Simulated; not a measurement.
Crystal: InPd.

```xyz
2
Lattice="3.2719 0.0000 0.0000 0.0000 3.2719 0.0000 0.0000 0.0000 3.2719" Properties=species:S:1:pos:R:3 pbc="T T T"
In    0.0000    0.0000    0.0000
Pd    1.6359    1.6359    1.6359
```

The cell comes from a database or a generator and needn't be the stable form of this composition.

Program: an electronic-structure code. Alike in all runs: task band structure; potentials or basis all-electron LAPW, scalar-relativistic; no spin polarisation; cell as given; k mesh 8 × 8 × 8; cutoff (eV) 250; smearing fermi-dirac 0.05 eV; basis error allowed 0.001 eV/atom.

Order these runs on this cell by their pressure, lowest first.
A. level r2SCAN
B. level PBEsol
C. level LDA

C (-7.0 GPa), B (-3.0 GPa), A (-0.5 GPa).

Runs at the PBE level aren't shown here.

Cost: 3 timed runs behind this (inputs of 2 atoms) took 18 to 23 s of wall time each, on one thread of Arm Neoverse V1. The hosts were shared, so the times are rough. The program was a development build.
